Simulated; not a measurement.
A run of the program is set up as follows.

input.yaml

```yaml
crystal:
  lattice:
    - [1.3535998424, 0.7815012334, 4.2296453483]
    - [-1.3535998424, 0.7815012334, 4.2296453483]
    - [0.0, -1.5630024668, 4.2296453483]
  atoms:
    - { symbol: Pt, position: [0.5, 0.5, 0.5] }
    - { symbol: Ni, position: [0.0, 0.0, 0.0], spin: 1.0 }
kpoints:
  mp_grid: { grid: [11, 11, 11] }
  band_path:
    path:
      - [0.0, 0.0, 0.0]
      - [0.5, 0.0, 0.0]
      - [0.5, 0.1894260331, -0.1894260331]
    npoints: 10
scf:
  occupations: { method: fermi_dirac, width: 0.05 }
hamiltonian:
  xc: pbesol
  pseudopotentials: { kind: all_electron, lapw: { basis_error: 0.001 } }
magnetization:
  spin_polarized: true
output:
  forces: true
  stress: true
  eigenvalues: true
```

Potentials or basis: all-electron LAPW, scalar-relativistic.

Command:

```console
$ dft run input.yaml --threads 2 --pin off --max-ram 6144MiB --backend cpu --events-out ev --progress --plain --runs-dir out
```

Q: What does it give for the pressure?

A: -7.2 GPa.

Q: Estimate the site moments.

A: Pt +0.25; Ni +0.82 μB.

Levels at the corners of the path, in eV from the Fermi level:
Spin up:
```csv
point,band 27,band 28,band 29,band 30,band 31,band 32,band 33,band 34
Γ,-2.42,-1.35,-1.35,-0.34,-0.34,-0.07,6.26,15.23
L,-2.22,-1.77,-0.82,0.30,1.44,3.42,6.83,8.91
B1,-1.52,-1.47,-0.79,-0.48,4.15,4.47,5.97,6.44
```
Spin down:
```csv
point,band 27,band 28,band 29,band 30,band 31,band 32
Γ,-1.72,-0.73,-0.73,-0.07,0.34,0.34
L,-1.68,-0.90,0.06,0.46,1.93,3.54
B1,-0.91,-0.89,0.00,0.18,4.38,4.67
```

Caveat: spin-orbit coupling is left out, which moves the levels of the heavy elements.

The PBEsol band structure behind this (2 atoms in its input) took 90 s (wall time) on 2 threads of AMD EPYC 7R43 (Zen 3), with a peak memory of 0.99 GiB. The host was shared, and the program was a development build.
